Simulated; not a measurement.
Level of theory: DFT PBE+D3(BJ), scalar-relativistic, plane waves, PAW. Settings: cutoff 420 eV, Γ-centred meshes spaced at most about 0.3 Å⁻¹ (2π included), Gaussian smearing. No spin polarisation.

Temperature and zero-point effects are left out.

Compare these two cells of CaHBr, each relaxed at this level.

1.

```
Ca H Br
1.0
     3.91965    0.00000    0.00000
    -1.95982    3.39451    0.00000
     0.00000    0.00000   10.05205
Ca H Br
2 2 2
Direct
  0.00000 0.00000 0.32593
  0.66667 0.33333 0.82163
  0.33333 0.66667 0.25226
  0.66667 0.33333 0.40086
  0.00000 0.00000 0.99191
  0.33333 0.66667 0.65225
```

2.

```
Ca H Br
1.0
     3.82331    0.00000    0.00000
     0.00000    3.82331    0.00000
     0.00000    0.00000    7.78908
Ca H Br
2 2 2
Direct
  0.00000 0.50000 0.16322
  0.50000 0.00000 0.83678
  0.50000 0.50000 0.00000
  0.00000 0.00000 0.00000
  0.00000 0.50000 0.66907
  0.50000 0.00000 0.33093
```

**Question.** Which would you expect to be lower, and how large is the difference?

**Answer.** Cell 2 is lower, by 219 meV/atom. Cell 1 has space group P3m1 (No. 156), 22.3 Å³/atom and a gap of 0.98 eV on its mesh; cell 2 has space group P4/nmm (No. 129), 19.0 Å³/atom and a gap of 3.87 eV. Counting Br or H atoms around Ca (for each partner element, those within 1.25 times its shortest distance or 1.15 times the sum of covalent radii, where it is the nearest in units of that sum or under 1.3; a plus sign parts groups by distance over the sum of covalent radii; a slash parts the counts of unlike sites), cell 1 has Ca 6/7+3 and cell 2 has Ca 8. In cell 1, around Ca on its first site lie 6 H at 2.38–2.39 Å, 1 Br at 3.36 Å, 6 Ca at 3.92 Å and 3 Br at 3.99 Å; around H on its first site lie 3 Ca at 2.38 Å and 3 H at 2.71 Å; Br on its first site is surrounded by 3 Ca at 2.84 Å; 3 more sites not described. In cell 2, Ca has 4 H at 2.30 Å and 4 Br at 3.00 Å; H is surrounded by 4 Ca at 2.30 Å, 4 H at 2.70 Å and 4 Br at 3.21 Å; Br is surrounded by 4 Ca at 3.00 Å and 4 H at 3.21 Å. Origin: cell 1, invented; cell 2, reached from a Materials Project cell.

Kohn–Sham gaps at this level usually fall short of measured ones. With hydrogen, zero-point motion can shift such differences by 10 meV/atom or more. Cells relaxed within their symmetry can be saddle points.
